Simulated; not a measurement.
## Li2SiPbS4, relaxation

The input file (plane waves):

```yaml
crystal:
  lattice:
    - [-3.219979, 3.219979, 3.85358]
    - [3.219979, -3.219979, 3.85358]
    - [3.219979, 3.219979, -3.85358]
  atoms:
    - { symbol: Li, position: [0.75, 0.25, 0.5] }
    - { symbol: Li, position: [0.25, 0.75, 0.5] }
    - { symbol: Pb, position: [0.5, 0.5, 0.0] }
    - { symbol: Si, position: [0.0, 0.0, 0.0] }
    - { symbol: S, position: [0.34781, 0.34781, 0.38182] }
    - { symbol: S, position: [0.65219, 0.03401, 0.0] }
    - { symbol: S, position: [0.96599, 0.96599, 0.61818] }
    - { symbol: S, position: [0.03401, 0.65219, 0.0] }
  symmetry: { tolerance: 0.0003 }
kpoints:
  mp_grid: { grid: [6, 6, 6], shift: [0, 0, 0] }
magnetization:
  spin_polarized: false
scf:
  occupations: { method: fermi_dirac, width: 0.05 }
  lower_state_search: "off"
hamiltonian:
  pseudopotentials: { kind: paw }
  xc: r2scan
basis:
  ecutwfc: 500
  fft_grid_basis: typed
relax:
  max_steps: 40
  cell: { p_target: 0.0 }
output:
  forces: true
  stress: true
  eigenvalues: true
  bader: true
  populations: true
  elf: true
  write_potential: true
  volumetric_format: npy
  dos:
    e_range: [-12, 8]
    de: 0.05
    projected: { site_lists: { Li: [Li], Pb: [Pb], S: [S], Si: [Si] } }
  write_density: true
checkpoint:
  read: saved_state
```

The command:

```bash
dft run input.yaml --threads 2 --pin off --max-ram 2560MiB --backend cpu --events-out ev --progress --plain --runs-dir out
```

Origin of the cell: a database entry, scaled a little.

The saved state is a converged single point of the same cell.

Excerpt of the output:

```
Pseudopotentials: kind: paw
Pseudopotential: Li, paw, valence charge 3, recommended cutoff 500 eV (meta_gga), Li.paw
Pseudopotential: Pb, paw, valence charge 14, recommended cutoff 500 eV (meta_gga), Pb.paw
Pseudopotential: Si, paw, valence charge 4, recommended cutoff 500 eV (meta_gga), Si.paw
Pseudopotential: S, paw, valence charge 6, recommended cutoff 500 eV (meta_gga), S.paw
Functional definition: r2SCAN
  exchange = r2scan_x(k0 = k0, k1 = k1, a1 = a1)
  correlation = r2scan_c
Crystal: 8 atoms, lattice volume = 159.820 Å³
Basis set: ecut = 500 eV, 4059 PW (Γ), exchange–correlation on 180×180×180 points (64 copies of the dense FFT grid, shifted against one another)
Bands: 32, of which v1, the nominal top of the filled ones, is band 24 counted from 1 (23 counted from 0)
[… 15 lines left out …]
Initial density: read from a saved state, or passed on in memory by an earlier SCF of this step, an earlier step, the calling program or the single point that the run made first
Functional: x = r2scan, c = r2scan; τ floored in thin density (d = 2e-4 eV/Å³)
SCF iter   1: F=-16602.184895 eV  HF=-16602.184321 eV  Δρ=4.42e-4  dr2=4.95e-5  dr2_τ=7.71e-5
SCF iter   2: F=-16602.184919 eV  HF=-16602.184831 eV  Δρ=2.32e-4  dr2=1.50e-5  dr2_τ=2.72e-5
SCF iter   3: F=-16602.184925 eV  HF=-16602.184925 eV  Δρ=1.47e-5  dr2=4.46e-7  dr2_τ=3.18e-8
SCF iter   4: F=-16602.184926 eV  HF=-16602.184926 eV  Δρ=6.05e-6  dr2=3.17e-8  dr2_τ=1.36e-8
relax step   1: F+E_penalty+E_count = -16602.184926 eV  Δ(F+E_penalty+E_count) = +0.000e0 eV  max|allowed force component| = 9.553e-2 eV/Å  Δτ_max = 0.0000 Å  P = +1.250 GPa  Ω = 159.820 Å³ […]
relax step   2: F+E_penalty+E_count = -16602.196266 eV  Δ(F+E_penalty+E_count) = -1.134e-2 eV  max|allowed force component| = 3.789e-2 eV/Å  Δτ_max = 0.0096 Å  P = -0.042 GPa  Ω = 163.596 Å³ […]
relax step   3: F+E_penalty+E_count = -16602.197055 eV  Δ(F+E_penalty+E_count) = -7.888e-4 eV  max|allowed force component| = 2.299e-3 eV/Å  Δτ_max = 0.0061 Å  P = -0.007 GPa  Ω = 163.122 Å³ […]
relax step   4: F+E_penalty+E_count = -16602.197343 eV  Δ(F+E_penalty+E_count) = -2.876e-4 eV  max|allowed force component| = 2.304e-3 eV/Å  Δτ_max = 0.0000 Å  P = -0.007 GPa  Ω = 163.122 Å³  stress off target by 1.81e-2 GPa […]
SCF 4 converged in 6 iterations: F = -16602.197343 eV  dr2 = 1.25e-11
basis re-selected at this cell: Δ(F+E_penalty+E_count) = -2.876e-4 eV, ΔP = +0.000 GPa vs the last step (what re-selecting the basis moved, of the pressure what is left beyond the Pulay corre […]
SCF converged after 6 iterations
Free energy (F): -16602.197343 eV
Harris-Foulkes:  -16602.197343 eV  (|F-HF|=3.64e-12)
Internal energy: -16602.197343 eV  (E = F + TS)
E sigma→0 (E₀):  -16602.197343 eV
Fermi energy:    6.136549 eV
--- Per-component energies (eV) ---
  E_band       = -298.057797
  E_kinetic    = 801.929823
  E_local      = -2052.341233  (includes V_loc(G=0)·N_el)
  E_nonlocal   = 420.803664
  E_hartree    = 749.470316
  E_xc         = -651.322223
  E_vxc        = -607.657902  (∫ρ·V_xc dr)
  E_paw        = -13431.422499  (= ΣΔE_a)
  E_vpaw       = -392.167637  (= ΣTr[D̂ρ^β])
  E_aug_tail   = -0.000174  (compensation charges beyond the density's cutoff)
  E_vtau       = 32.434992  (kinetic-family band-sum trace: ∫τ·v_τ [+ j·A + Jᵃ·Aᵃ] dr)
  E_ewald      = -2439.765019
  E_core_change = 0.450002  (= ΣΔE_core)
  E_smearing   = -0.000000  (= −TS)
  Σ components = -16602.197343   (vs F -16602.197343, Δ=0.00e0)
--- Forces (eV/Å), atoms counted from 1 ---
  atom   1  Li    -0.000000    -0.000000    -0.000000
  atom   2  Li    -0.000000     0.000000    -0.000000
  atom   3  Pb    -0.000000    -0.000000    -0.000000
  atom   4  Si    -0.000000    -0.000000     0.000000
  atom   5  S      0.002304     0.002304     0.000747
  atom   6  S      0.002304    -0.002304    -0.000747
  atom   7  S     -0.002304    -0.002304     0.000747
  atom   8  S     -0.002304     0.002304    -0.000747
  max |Σ_I F_I| component: 6.66e-17 eV/Å
--- Stress (GPa, compression-positive) ---
       -0.018124       0.000000      -0.000000
        0.000000      -0.018124      -0.000000
       -0.000000      -0.000000       0.016037
  P = ⅓ Tr σ = -0.0067 GPa (-0.067 kbar)
--- Relaxed structure (3 steps of the walk, 3 accepted, 1 SCFs on fresh bases) ---
  F+E_penalty+E_count = -16602.197343 eV   max|allowed force component| = 2.304e-3 eV/Å   (the final SCF, on the basis selected at the relaxed cell)
  cell:  # Å, volume = 163.1219 Å³
    - [-3.234345, 3.234345, 3.898338]
    - [3.234345, -3.234345, 3.898338]
    - [3.234345, 3.234345, -3.898338]
  atoms:
    - { symbol: Li, position: [0.75, 0.250000, 0.5] }
    - { symbol: Li, position: [0.250000, 0.75, 0.5] }
    - { symbol: Pb, position: [0.5, 0.5, -1.010e-19] }
    - { symbol: Si, position: [0.0, 0.0, -1.010e-19] }
    - { symbol: S, position: [0.347449, 0.347449, 0.381037] }
    - { symbol: S, position: [0.652551, 0.033588, 0.0] }
    - { symbol: S, position: [0.966412, 0.966412, 0.618963] }
    - { symbol: S, position: [0.033588, 0.652551, 0.0] }
--- Löwdin populations: 8 sites ---
  site symbol       q [e]
     0     Li      2.3445
     1     Li      2.3445
     2     Pb     13.3283
     3     Si      3.2395
     4      S      6.5851
     5      S      6.5851
     6      S      6.5851
     7      S      6.5851
  spilling = 0.008393 (of n_electrons = 48.000000)
--- Bader charges: 8 sites ---
  site symbol  charge [e]  shift [e]
     0     Li      0.8909     0.0006
     1     Li      0.8909     0.0006
     2     Pb      1.1569     0.0000
     3     Si      2.7099     0.0183
     4      S     -1.4121     0.0043
     5      S     -1.4122     0.0043
     6      S     -1.4122     0.0043
     7      S     -1.4122     0.0043
  estimated error of the sums over rays = 6.3e-4 e
```

Before:

Space group I-42m (No. 121); the run's cell has a = 5.965 Å, b = 5.965 Å, c = 5.965 Å, α = 114.66°, β = 114.66°, γ = 99.52°. Shortest distances: S–Si 2.12 Å, Li–S 2.45 Å, Pb–S 3.06 Å, S–S 3.45 Å.

The relaxed structure.

Space group I-42m (No. 121); the run's cell has a = 6.010 Å, b = 6.010 Å, c = 6.010 Å, α = 114.88°, β = 114.88°, γ = 99.12°. Shortest distances: S–Si 2.13 Å, Li–S 2.46 Å, Pb–S 3.08 Å, S–S 3.47 Å.

```
Free energy lowered by  : 1.6 meV/atom
Volume change           : 2.07 %
Final pressure          : -0.01 GPa
Relaxation steps listed : 4
```

Caveats: no spin-orbit coupling, though heavy elements are present; the relaxation held the start's symmetry, so the end may be a saddle point.

It ran for 54 s of wall time on 2 CPU thread(s) of a shared host, from a saved density.
